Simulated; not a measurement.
# NbB2 (P6/mmm): a series of runs, part 2 of 2

The steps go on from the part before.

**3. Relaxation of cell and atoms, r2SCAN, target pressure 2 GPa, at which the enthalpy is minimised**

input.yaml

```yaml
crystal:
  lattice:
    - [3.086, 0.0, 0.0]
    - [-1.543, 2.6725543961, 0.0]
    - [0.0, 0.0, 3.306]
  atoms:
    - { symbol: Nb, position: [0.0, 0.0, 0.0] }
    - { symbol: B, position: [0.6666666667, 0.3333333333, 0.5] }
    - { symbol: B, position: [0.3333333333, 0.6666666667, 0.5] }
hamiltonian:
  xc: r2scan
  pseudopotentials: { kind: paw }
kpoints:
  mp_grid: { grid: [10, 10, 8] }
scf:
  occupations: { method: fermi_dirac, width: 0.05 }
output:
  forces: true
  stress: true
  eigenvalues: true
relax:
  f_tol: 0.01
  max_steps: 40
  cell: { stress_tol: 0.05, p_target: 2.0 }
```

Potentials or basis: built-in PAW.

The run is started by

```bash
> dft run input.yaml --threads 2 --pin off --max-ram 5632MiB --backend cpu --events-out ev --progress --plain --runs-dir out
```

Output:

```text
Warning: RAYON_NUM_THREADS=2 ignored (pool sized by the plan → 2); use --threads N
Engine: dft, aarch64-unknown-linux-gnu
Pseudopotentials: kind: paw
Pseudopotential: Nb, paw, valence charge 13, recommended cutoff 500 eV (meta_gga), Nb.paw
Pseudopotential: B, paw, valence charge 3, recommended cutoff 500 eV (meta_gga), B.paw
Functional definition: r2SCAN
  parameter k0 = 0.174
  parameter k1 = 0.065
  parameter a1 = 4.9479
  exchange = r2scan_x(k0 = k0, k1 = k1, a1 = a1)
  correlation = r2scan_c
Crystal: 3 atoms, lattice volume = 27.266 Å³
Basis set: ecut = 500 eV, 721 PW (Γ), exchange–correlation on 96×96×100 points (64 copies of the dense FFT grid, shifted against one another)
Bands: 14, of which v1, the nominal top of the filled ones, is band 10 counted from 1 (9 counted from 0)
Symmetry: 24 space group operations
Space group: P6/mmm (ITA 191), of the structure as read, at distance tolerance 3.0e-5 Å
k-points: 70 of 800
Non-local potential: Nb, projectors of the file, l = 0: 3, l = 1: 2, l = 2: 2, l = 3: 1
Non-local potential: B, projectors of the file, l = 0: 2, l = 1: 2, l = 2: 1
PAW form: soft (Blöchl's): semilocal exchange-correlation on the pseudo side does not see the compensation charge
PAW frozen core: Nb, regenerated for the run's functional (the file was generated under x = pbe(κ = 0.804, μ = 0.2195149727645171), c = pbe(β = 0.06672455060314922))
PAW frozen core: B, regenerated for the run's functional (the file was generated under x = pbe(κ = 0.804, μ = 0.2195149727645171), c = pbe(β = 0.06672455060314922))
PAW one-centre angular grid: Nb, 590 points (default); XC on 160 Gauss nodes
PAW one-centre angular grid: B, 302 points (default); XC on 160 Gauss nodes
Initial density: superposition of atomic densities (neutral atoms: chi_scale 0, normalization atom), corrected by the library's trained network
Initial wavefunctions: pseudopotential atomic-orbital guess
Functional: x = r2scan, c = r2scan; τ floored in thin density (d = 2e-4 eV/Å³)
SCF iter   1: F=—  HF=-4878.958434 eV  |F-HF|=—  |Δ(HF+E_count)|=         —  Δρ=7.47e-3  dr2=8.29e-3  dr2_τ=2.82e-1  ethr=1.77e-3  ⟨swp⟩=5.9  Hψ=5606  notcnv=0
preconditioner: auto → none  [metal: Δε(μ)=0.119 eV  Ē_g=10.032 eV  σ=0.050 eV  W_gap=0.42  n_scr=8 (ndim 8)  ℏωp=23.6 eV  f_vac=0.000  D(μ)=1.18/eV (n_scr^D=8)  sad-step TF]
SCF iter   2: F=—  HF=-4878.998459 eV  |F-HF|=—  |Δ(HF+E_count)|=   4.00e-2  Δρ=4.93e-3  dr2=3.11e-3  dr2_τ=1.88e-4  ethr=4.36e-5  ⟨swp⟩=2.0  Hψ=2280  notcnv=0  defer=12
SCF iter   3: F=—  HF=-4878.998885 eV  |F-HF|=—  |Δ(HF+E_count)|=   4.26e-4  Δρ=2.02e-3  dr2=2.22e-3  dr2_τ=1.60e-4  ethr=1.63e-5  ⟨swp⟩=2.1  Hψ=1499  notcnv=0  defer=12
SCF iter   4: F=—  HF=-4878.998300 eV  |F-HF|=—  |Δ(HF+E_count)|=   5.84e-4  Δρ=4.93e-4  dr2=4.80e-5  dr2_τ=1.03e-5  ethr=1.17e-5  ⟨swp⟩=2.2  Hψ=1338  notcnv=0  defer=12
SCF iter   5: F=—  HF=-4878.998304 eV  |F-HF|=—  |Δ(HF+E_count)|=   3.82e-6  Δρ=1.21e-4  dr2=2.35e-6  dr2_τ=4.96e-7  ethr=2.53e-7  ⟨swp⟩=2.3  Hψ=1481  notcnv=0  defer=12
SCF iter   6: F=—  HF=-4878.998305 eV  |F-HF|=—  |Δ(HF+E_count)|=   1.26e-6  Δρ=4.56e-5  dr2=2.48e-7  dr2_τ=2.79e-8  ethr=1.24e-8  ⟨swp⟩=2.7  Hψ=1567  notcnv=0  defer=12
SCF iter   7: F=-4878.998305 eV  HF=-4878.998305 eV  |F-HF|=4.42e-9  |Δ(HF+E_count)|=   9.37e-8  Δρ=5.23e-6  dr2=3.10e-9  dr2_τ=4.96e-10  ethr=5.26e-10  ⟨swp⟩=5.0  Hψ=3563  notcnv=0
SCF 1 converged in 7 iterations: F = -4878.998305 eV  dr2 = 3.10e-9
relax step   1: F+E_penalty+E_count = -4878.99830544 eV  Δ(F+E_penalty+E_count) = +0.000e0 eV  max|allowed force component| = 1.604e-16 eV/Å  Δτ_max = 0.0000 Å  P = +4.784 GPa  Ω = 27.266 Å³  (7 SCF iters, dr2 threshold 1.00e-7 eV, accepted)
Crystal: 3 atoms, lattice volume = 27.554 Å³
Initial density: handed on by an earlier stage of this run
Initial wavefunctions: those handed on with the density
iter 1 solved again at ethr=7.46e-6 eV; its pass at ethr=3.10e-3 eV (dr2=1.42e-3 eV) is discarded
[... 15 lines left out ...]
SCF iter   4: F=-4879.003373 eV  HF=-4879.003373 eV  |F-HF|=4.45e-8  |Δ(HF+E_count)|=   2.32e-7  Δρ=2.65e-5  dr2=7.76e-8  dr2_τ=1.76e-8  ethr=1.58e-9  ⟨swp⟩=5.0  Hψ=4005  notcnv=0
SCF 3 converged in 4 iterations: F = -4879.003373 eV  dr2 = 7.76e-8
relax step   3: F+E_penalty+E_count = -4879.00337260 eV  Δ(F+E_penalty+E_count) = +3.812e-4 eV  max|allowed force component| = 3.022e-16 eV/Å  Δτ_max = 0.0000 Å  P = +2.002 GPa  Ω = 27.512 Å³  energy of the carried Pulay correction = -1.118e-4 eV  (4 SCF iters, dr2 threshold 3.00e-7 eV, accepted)
Initial wavefunctions: pseudopotential atomic-orbital guess (no wavefunctions were taken with the density)
iter 1 solved again at ethr=4.28e-9 eV; its pass at ethr=3.10e-3 eV (dr2=8.13e-7 eV) is discarded
SCF iter   1: F=—  HF=-4879.003480 eV  |F-HF|=—  |Δ(HF+E_count)|=         —  Δρ=3.96e-5  dr2=9.55e-8  dr2_τ=1.91e-7  ethr=4.28e-9  ⟨swp⟩=3.6  Hψ=8651  notcnv=0
preconditioner: auto → none  [metal: Δε(μ)=0.113 eV  Ē_g=9.935 eV  σ=0.050 eV  W_gap=0.43  n_scr=8 (ndim 8)  ℏωp=23.5 eV  f_vac=0.000  D(μ)=1.20/eV (n_scr^D=8)]
SCF iter   2: F=—  HF=-4879.003480 eV  |F-HF|=—  |Δ(HF+E_count)|=   4.91e-7  Δρ=1.99e-5  dr2=2.65e-8  dr2_τ=9.41e-9  ethr=5.03e-10  ⟨swp⟩=2.4  Hψ=1411  notcnv=0
SCF iter   3: F=—  HF=-4879.003480 eV  |F-HF|=—  |Δ(HF+E_count)|=   1.11e-7  Δρ=8.73e-6  dr2=2.11e-8  dr2_τ=4.07e-9  ethr=1.39e-10  ⟨swp⟩=2.0  Hψ=1547  notcnv=0
SCF iter   4: F=—  HF=-4879.003480 eV  |F-HF|=—  |Δ(HF+E_count)|=   4.20e-9  Δρ=8.68e-7  dr2=9.30e-11  dr2_τ=1.59e-11  ethr=1.11e-10  ⟨swp⟩=2.2  Hψ=1301  notcnv=0
SCF iter   5: F=-4879.003480 eV  HF=-4879.003480 eV  |F-HF|=3.46e-11  |Δ(HF+E_count)|=  1.66e-10  Δρ=2.92e-7  dr2=6.47e-12  dr2_τ=2.97e-12  ethr=1.00e-12  ⟨swp⟩=6.0  Hψ=4262  notcnv=0
SCF 4 converged in 5 iterations: F = -4879.003480 eV  dr2 = 6.47e-12
relax step   4: F+E_penalty+E_count = -4879.00348028 eV  Δ(F+E_penalty+E_count) = -1.077e-4 eV  max|allowed force component| = 2.899e-16 eV/Å  Δτ_max = 0.0000 Å  P = +2.004 GPa  Ω = 27.512 Å³  stress off target by 3.67e-2 GPa  SCF on the basis re-selected at this cell (its energy is not comparable with the rows above)  (5 SCF iters)
basis re-selected at this cell: Δ(F+E_penalty+E_count) = -1.077e-4 eV, ΔP = +0.002 GPa vs the last step (what re-selecting the basis moved, of the pressure what is left beyond the Pulay correction that the steps carried, after the strain that the cell walked since its last selection, with what the two solves' SCF thresholds leave and, on support functions, any second-order correction that the steps lacked; it is no measure of the basis error at this ecutwfc). This SCF's stress stands 3.67e-2 GPa from its target on what of the cell is left free (relax.cell.stress_tol is 5.00e-2 GPa) and its largest allowed force component is 2.90e-16 eV/Å (relax.f_tol is 1.00e-2 eV/Å): within both
SCF converged after 5 iterations
Free energy (F): -4879.003480 eV
Harris-Foulkes:  -4879.003480 eV  (|F-HF|=3.46e-11)
Internal energy: -4878.994079 eV  (E = F + TS)
E sigma→0 (E₀):  -4878.998780 eV
Entropy (-TS):   -0.009402 eV (-3.134 meV/atom)
Fermi energy:    18.674004 eV
--- Per-component energies (eV) ---
  E_band       = -30.577017
  E_kinetic    = 496.790287
  E_local      = -700.882016  (includes V_loc(G=0)·N_el)
  E_nonlocal   = 139.642899
  E_hartree    = 225.790155
  E_xc         = -235.303151
  E_vxc        = -323.203210  (∫ρ·V_xc dr)
  E_paw        = -3250.045837  (= ΣΔE_a)
  E_vpaw       = -113.285845  (= ΣTr[D̂ρ^β])
  E_aug_tail   = 0.000001  (compensation charges beyond the density's cutoff)
  E_vtau       = 18.780517  (kinetic-family band-sum trace: ∫τ·v_τ [+ j·A + Jᵃ·Aᵃ] dr)
  E_ewald      = -1554.757101
  E_core_change = -0.229315  (= ΣΔE_core)
  E_smearing   = -0.009402  (= −TS)
  E_closure    = -0.000000  (closes the sum)
  Σ components = -4879.003480   (vs F -4879.003480, Δ=0.00e0)
--- Forces (eV/Å), atoms counted from 1 ---
  atom   1  Nb     0.00000000    -0.00000000    -0.00000000
  atom   2  B     -0.00000000     0.00000000     0.00000000
  atom   3  B      0.00000000    -0.00000000    -0.00000000
  max |Σ_I F_I| component: 3.70e-17 eV/Å
--- Stress (GPa, compression-positive) ---
        2.024377       0.000000      -0.000000
       -0.000000       2.024377      -0.000000
       -0.000000      -0.000000       1.963252
  P = ⅓ Tr σ = 2.0040 GPa (20.040 kbar)
--- Band table (eV; the first three rows and the last of 70) ---
  k-point 0: bands = ["-38.9906", "-14.4650", "-13.9809", "-13.9809", "3.4023", "14.1481", "14.1481", "14.2228", "15.2581", "20.0239", "20.0239", "22.0315", "22.0315", "23.1402"]
  k-point 1: bands = ["-38.9869", "-14.5236", "-13.9762", "-13.9762", "3.6621", "13.1842", "14.3327", "14.3327", "16.1787", "19.1466", "19.1466", "21.4627", "21.4627", "23.1498"]
  k-point 2: bands = ["-38.9781", "-14.6624", "-13.9650", "-13.9650", "4.3677", "11.6624", "14.8795", "14.8795", "17.4919", "17.9337", "17.9337", "20.1250", "20.1250", "23.1741"]
  k-point 69: bands = ["-38.8570", "-14.6307", "-14.5500", "-14.4023", "7.3261", "8.3582", "12.1193", "13.9631", "14.0693", "21.0166", "23.1084", "23.2607", "23.7773", "24.7315"]
--- Relaxed structure (3 steps of the walk, 3 accepted, 1 SCFs on fresh bases) ---
  F+E_penalty+E_count = -4879.00348028 eV   max|allowed force component| = 2.899e-16 eV/Å   (the final SCF, on the basis selected at the relaxed cell)
  cell:  # Å, volume = 27.5116 Å³
    - [3.0952487209470854, 0.0, 1.31644698290753e-34]
    - [-1.5476243604735427, 2.6805640233714674, 2.9540763105260546e-19]
    - [0.0, 3.6542478974008875e-19, 3.3158406639298006]
  atoms:
    - { symbol: Nb, position: [-7.225376504684467e-35, -6.205447779697818e-35, 0.0] }
    - { symbol: B, position: [0.6666666666666666, 0.3333333333333333, 0.5] }
    - { symbol: B, position: [0.3333333333333333, 0.6666666666666666, 0.5] }
```

Run time: 8.7 s. Hardware: 2 threads of Arm Neoverse V1, shared host; peak memory 0.39 GiB.

Results:

```
Free energy                                            : -4879.0035 eV
Relaxed volume                                         : 9.17 Å³/atom
Relaxed cell                                           : a = 3.095 Å, b = 3.095 Å, c = 3.316 Å, α = 90.00°, β = 90.00°, γ = 120.00°
Space group after relaxing (to 0.05 Å)                 : P6/mmm (No. 191)
Energy change on relaxing (the enthalpy is what falls) : -1.7 meV/atom
Ionic steps                                            : 4
Pressure after relaxing                                : 2.0 GPa
Band gap on the k mesh                                 : none (metal or under the smearing width)
```

Step by step:
| step | energy change (eV) | largest force (eV/Å) | volume (Å³) |
| --- | --- | --- | --- |
| 1 | 0.0000 | 0.0000 | 27.27 |
| 2 | -0.0054 | 0.0000 | 27.55 |
| 3 | -0.0051 | 0.0000 | 27.51 |
| 4 | -0.0052 | 0.0000 | 27.51 |

Final structure:
```
Nb B
1.0
     3.09525    0.00000    0.00000
    -1.54762    2.68056    0.00000
     0.00000    0.00000    3.31584
Nb B
1 2
Cartesian
  0.0000 0.0000 0.0000
  1.5476 0.8935 1.6579
  0.0000 1.7870 1.6579
```

Caveat: the plane-wave basis is chosen anew once the cell has moved, so the energies of steps on either side of that aren't comparable; the PAW data sets come from PBE, with cores solved anew for the run's functional, which leaves a small shift of forces and pressure. Zero-point motion and thermal expansion aren't in these numbers.

**4. Relaxation of cell and atoms, r2SCAN, target pressure 5 GPa, at which the enthalpy is minimised**

Changes to input.yaml since step 3:

```diff
@@ -20,2 +20,6 @@
   eigenvalues: true
+  write_density: true
+  write_potential: true
+  elf: true
+  volumetric_format: npy
 relax:
@@ -23,2 +27,2 @@
   max_steps: 40
-  cell: { stress_tol: 0.05, p_target: 2.0 }
+  cell: { stress_tol: 0.05, p_target: 5.0 }
```

Potentials or basis: built-in PAW.

The run is started by

```bash
> dft run input.yaml --threads 2 --pin off --max-ram 5632MiB --backend cpu --events-out ev --progress --plain --runs-dir out
```

Output:

```text
Warning: RAYON_NUM_THREADS=2 ignored (pool sized by the plan → 2); use --threads N
[... 10 set-up lines as earlier in the session ...]
Crystal: 3 atoms, lattice volume = 27.266 Å³
Basis set: ecut = 500 eV, 721 PW (Γ), exchange–correlation on 96×96×100 points (64 copies of the dense FFT grid, shifted against one another)
[... 79 lines left out ...]
  atom   2  B      0.00000000     0.00000000     0.00000000
  atom   3  B     -0.00000000    -0.00000000    -0.00000000
  max |Σ_I F_I| component: 1.11e-16 eV/Å
--- Stress (GPa, compression-positive) ---
        5.006219       0.000000      -0.000000
        0.000000       5.006219       0.000000
       -0.000000       0.000000       4.994979
  P = ⅓ Tr σ = 5.0025 GPa (50.025 kbar)
--- Band table (eV; the first three rows and the last of 70) ---
  k-point 0: bands = ["-38.7826", "-14.2604", "-13.7675", "-13.7675", "3.5322", "14.2903", "14.2903", "14.3707", "15.4527", "20.2409", "20.2409", "22.2764", "22.2764", "23.3630"]
  k-point 1: bands = ["-38.7787", "-14.3218", "-13.7626", "-13.7626", "3.7968", "13.3463", "14.4768", "14.4768", "16.3622", "19.3440", "19.3440", "21.6972", "21.6972", "23.3679"]
  k-point 2: bands = ["-38.7694", "-14.4670", "-13.7508", "-13.7508", "4.5149", "11.8237", "15.0293", "15.0293", "17.6854", "18.1113", "18.1113", "20.3382", "20.3382", "23.3802"]
  k-point 69: bands = ["-38.6433", "-14.4356", "-14.3533", "-14.2012", "7.4546", "8.4881", "12.2892", "14.1219", "14.2394", "21.2567", "23.3769", "23.5180", "24.0639", "25.0051"]
--- Relaxed structure (3 steps of the walk, 3 accepted, 1 SCFs on fresh bases) ---
  F+E_penalty+E_count = -4878.99768065 eV   max|allowed force component| = 3.331e-16 eV/Å   (the final SCF, on the basis selected at the relaxed cell)
  cell:  # Å, volume = 27.2450 Å³
    - [3.0865171300169796, 1.31644698290753e-33, 0.0]
    - [-1.5432585650084898, 2.673002243810542, -4.682644353516754e-20]
    - [-1.4102960873217806e-34, -5.792519042972024e-20, 3.30231554156234]
  atoms:
    - { symbol: Nb, position: [8.997833863189266e-35, 8.80773233247432e-35, 0.0] }
    - { symbol: B, position: [0.6666666666666666, 0.33333333333333337, 0.5000000000000001] }
    - { symbol: B, position: [0.33333333333333337, 0.6666666666666667, 0.5000000000000001] }
```

It took 8.6 s on 2 threads of Arm Neoverse V1, shared host; peak memory 0.4 GiB.

Results:

```
Free energy                                            : -4878.9977 eV
Relaxed volume                                         : 9.08 Å³/atom
Relaxed cell                                           : a = 3.087 Å, b = 3.087 Å, c = 3.302 Å, α = 90.00°, β = 90.00°, γ = 120.00°
Space group after relaxing (to 0.05 Å)                 : P6/mmm (No. 191)
Energy change on relaxing (the enthalpy is what falls) : +0.2 meV/atom
Ionic steps                                            : 4
Pressure after relaxing                                : 5.0 GPa
Band gap on the k mesh                                 : none (metal or under the smearing width)
```

Step by step:
| step | energy change (eV) | largest force (eV/Å) | volume (Å³) |
| --- | --- | --- | --- |
| 1 | 0.0000 | 0.0000 | 27.27 |
| 2 | 0.0009 | 0.0000 | 27.24 |
| 3 | 0.0006 | 0.0000 | 27.24 |
| 4 | 0.0006 | 0.0000 | 27.24 |

Final structure:
```
Nb B
1.0
     3.08652    0.00000    0.00000
    -1.54326    2.67300    0.00000
     0.00000    0.00000    3.30232
Nb B
1 2
Direct
  0.00000 0.00000 0.00000
  0.66667 0.33333 0.50000
  0.33333 0.66667 0.50000
```

Levels at points of the mesh, in eV from the Fermi level:
```csv
k point,band 7,band 8,band 9,band 10,band 11,band 12
"(0.00, 0.00, 0.00)",-4.58,-4.50,-3.42,1.37,1.37,3.41
"(0.00, 0.00, -0.50)",-2.08,-2.08,-1.87,-1.87,-1.21,-1.21
"(0.00, -0.50, 0.00)",-5.57,-4.71,-4.53,0.36,1.82,2.76
"(0.00, -0.50, -0.50)",-6.66,-6.19,-3.70,2.34,3.15,3.70
```

Caveat: the plane-wave basis is chosen anew once the cell has moved, so the energies of steps on either side of that aren't comparable; the PAW data sets come from PBE, with cores solved anew for the run's functional, which leaves a small shift of forces and pressure.

**5. The runs side by side**

```tsv
cell	target pressure (GPa)	gap on the mesh (eV)	pressure (GPa)
relaxed	0	none	0.0
relaxed to 2 GPa	2	none	2.0
relaxed to 5 GPa	5	none	5.0
```

Alike in all rows: task relaxation of cell and atoms; level r2SCAN; potentials or basis built-in PAW; no spin polarisation; k mesh 10 × 10 × 8; cutoff (eV) 500; smearing fermi-dirac 0.05 eV.

Caveats: the plane-wave basis is chosen anew once the cell has moved, so the energies of steps on either side of that aren't comparable; the PAW data sets come from PBE, with cores solved anew for the run's functional, which leaves a small shift of forces and pressure.

Absolute energies hang on the potentials; compare differences alone.
